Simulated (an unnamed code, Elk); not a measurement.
Do Elk and the unnamed code agree on AlNi (Pm-3m)?

```
CELL_PARAMETERS angstrom
2.88100 0.00000 0.00000
0.00000 2.88100 0.00000
0.00000 0.00000 2.88100
ATOMIC_POSITIONS crystal
Al 0.00000 0.00000 0.00000
Ni 0.50000 0.50000 0.50000
```

Cell and positions are as listed in the database, not relaxed. Both programs use LDA, scalar-relativistic bands, a 10×10×10 mesh for the density and a 16×16×16 mesh for the levels. Elk 11.2.3 with local patches: APW+lo, RKmax 7.5, extra and conduction local orbitals on the fine mesh. The unnamed code: LAPW with a basis error target of 1 meV/atom.

Problem. How do the interband spectra along x compare, as means of ε₂ over windows of 3 eV (independent particles; Gaussian lines of σ = 0.15 eV in the unnamed code, Lorentzian lines of half width 0.14 eV in Elk)?

Solution. 

```csv
window (eV),Elk,unnamed code,unnamed code/Elk
3 to 6,9.48,9.69,1.02
6 to 9,5.79,5.82,1.01
9 to 12,2.30,2.25,0.98
12 to 15,1.03,0.98,0.96
15 to 18,0.69,0.68,0.98
```

Lorentzian tails move some weight between windows, most of all next to a gap or a strong peak.

Problem. And the Drude plasma energy along x?

Solution. Elk's sum at the mesh points (smearing 0.14 eV) gives 6.83 eV, the unnamed code's at the mesh points (smearing 0.027 eV) 7.34 eV, and a sum over the unnamed code's slopes with each state quadratic over its cell 7.06 eV. Sums at mesh points hang on mesh and smearing, so their spread is mostly sampling and not basis.

Keep in mind: cell far from its zero-pressure volume under this functional; these sums move with the mesh, by several per cent and more for small sheets.

Wall-clock times with 2 atoms in the input: LDA band structure in the unnamed code, 44 s, on one thread of Arm Neoverse V2. Time covers all that its run computed. The hosts were shared, so the times are rough. The unnamed code was a development build.
